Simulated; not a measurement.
MoSeS, a slab with vacuum:

```xyz
6
Lattice="3.2498 0.0000 0.0000 -1.6249 2.8144 0.0000 0.0000 0.0000 22.1820" Properties=species:S:1:pos:R:3 pbc="T T T"
Mo    1.6249    0.9381    9.9881
Mo    0.0000    1.8763    3.3626
Se    0.0000    1.8763    8.3087
Se    0.0000    1.8763   11.6663
S     1.6249    0.9381    4.8952
S     1.6249    0.9381    1.8310
```

Base run:

```yaml
Program: an electronic-structure code
Functional: PBEsol
Potentials_or_basis: built-in PAW
Cutoff: 420 eV
Density_cutoff: 1680 eV
k_mesh: 9 × 9 × 2
Occupations: fermi-dirac, width 0.05 eV
Spin: no spin polarisation
Hubbard_terms: Mo d U = 6 eV
```

Its results: band gap on the k mesh 0.19 eV, direct; largest force 0.209 eV/Å.

Problem. The run is repeated on the same cell with these changes: hubbard terms from Mo d U = 6 eV to Mo d U = 2 eV. What comes out?

Solution. Band gap on the k mesh 0.61 eV, direct; largest force 0.176 eV/Å.

Caveats: the PAW data sets come from PBE, with cores solved anew for the run's functional, which leaves a small shift of forces and pressure.

Not every run made on this cell is shown here.

Timing: of two timed runs behind this (PBEsol+U band structure; inputs of 6 atoms), the shorter needed 54 s of wall time and the longer 57 s, on 2 threads of Arm Neoverse V2. The hosts were shared, so the times are rough. The program was a development build.
